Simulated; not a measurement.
Runs of the program on Li3Sb. Symmetry: Fm-3m, No. 225, cubic system. The conventional cell has a = 6.545 Å, b = 6.545 Å, c = 6.545 Å, α = 90.00°, β = 90.00°, γ = 90.00°. Sb (site symmetry m-3m) is surrounded by 8 Li at 2.83 Å. Li (site symmetry -43m) is surrounded by 4 Sb at 2.83 Å and 4 Li at 2.83 Å. Li (site symmetry m-3m) is surrounded by 8 Li at 2.83 Å. The cell comes from a database or a generator and needn't be the stable form of this composition.

```tsv
task	level	k mesh	cutoff (eV)	smearing	level	run kind	N empty bands	ecut chi	band energy target	gap on the mesh (eV)	pressure (GPa)	V0 of scaled cells (Å³/atom)	B0 (GPa)
band structure	HSE06	6 × 6 × 6	420	fixed	hse06	scf	-	-	-	1.20	-	-	-
band structure	LDA	8 × 8 × 8	420	fixed	lda	scf	-	-	-	0.74	-2.4	-	-
band structure	PBEsol	8 × 8 × 8	420	fixed	pbesol	scf	-	-	-	(b)	-0.8	-	-
band structure	PBEsol	7 × 7 × 7	420	fermi-dirac 0.05 eV	-	-	-	-	-	0.80	-0.8	-	-
band structure	PBE0	6 × 6 × 6	420	fixed	pbe0	scf	-	-	-	(a)	-	-	-
band structure	LDA	7 × 7 × 7	420	fermi-dirac 0.05 eV	-	-	-	-	-	0.83	-2.4	-	-
equation of state	PBEsol	7 × 7 × 7	420	fermi-dirac 0.05 eV	-	-	-	-	-	-	-	17.07	34
band structure	r2SCAN	7 × 7 × 7	500	fermi-dirac 0.05 eV	-	-	-	-	-	1.20	0.0	-	-
equation of state	r2SCAN	7 × 7 × 7	500	fermi-dirac 0.05 eV	-	-	-	-	-	-	-	17.52	34
band structure	r2SCAN	8 × 8 × 8	500	fixed	r2scan	scf	-	-	-	1.11	0.0	-	-
```

Alike in all rows: potentials or basis built-in PAW; no spin polarisation; cell as given.

**Question.** Fill in the values left out.

**Answer.** (a) 1.81; (b) 0.71.

Caveats: the PAW data sets come from PBE, with cores solved anew for the run's functional, which leaves a small shift of forces and pressure; spin-orbit coupling is left out, which moves the levels of the heavy elements (some runs); the k mesh misses the band edges, so the gap on the mesh is wider than the one along the path (some runs).

A k mesh can miss the band edges, and the runs leave out spin-orbit coupling on Sb.

Not every run made on this cell is shown here.

Timing: 10 timed runs behind this (inputs of 4 atoms) took 1.3 to 45 s of wall time each (median 11 s), on 2 threads of various AMD EPYC and Arm Neoverse processors, plus one NVIDIA H100 GPU for 2 of the runs. For example: PBEsol band structure (2 runs), 1.3 to 6.2 s each on 2 threads; r2SCAN band structure (2 runs), 2.5 to 17 s each on 2 threads; r2SCAN equation of state, 26 s on 2 threads; PBE0 band structure, 45 s on one NVIDIA H100 GPU, with 2 threads. The times give a sense of scale, and aren't a controlled comparison. The hosts were shared, so the times are rough. The program was a development build.
